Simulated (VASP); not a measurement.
A run of VASP 6.6.1:

INCAR

```
SYSTEM = CsI
ALGO = Normal
EDIFF = 1E-6
EDIFFG = -0.005
ENCUT = 600
GGA = PS
IBRION = 2
ISIF = 3
ISMEAR = 0
LASPH = .True.
LCHARG = .False.
LREAL = .False.
LWAVE = .False.
NELM = 100
NSW = 100
PREC = Accurate
SIGMA = 0.02
```

The input KPOINTS:

```
k-points
0
Gamma
  6 6 6
  0 0 0
```

POSCAR

```
CsI
1.0
    0.0000000000      3.9050812520      3.9050812520
    3.9050812520      0.0000000000      3.9050812520
    3.9050812520      3.9050812520      0.0000000000
Cs I
1 1
Direct
    0.0000000000      0.0000000000      0.0000000000
    0.5000000000      0.5000000000      0.5000000000
```

Potentials or basis: VASP PAW PBE potentials, release 64 (Cs_sv, I).

The run is started by

```sh
$ cat potpaw_PBE.64/Cs_sv/POTCAR potpaw_PBE.64/I/POTCAR > POTCAR
$ mpirun -np 1 vasp_std > vasp.out
```

Hardware: 1 thread of AMD EPYC 7R43 64-Core Processor (Zen 3), with other jobs on the host.

**Question.** Estimate the wall time of this run.

**Answer.** It took 4.2 min on 1 thread of AMD EPYC 7R43 64-Core Processor (Zen 3), with other jobs on the host, peak memory 0.31 GiB. Counts: scf iterations 35, k points 16, ion steps 4.
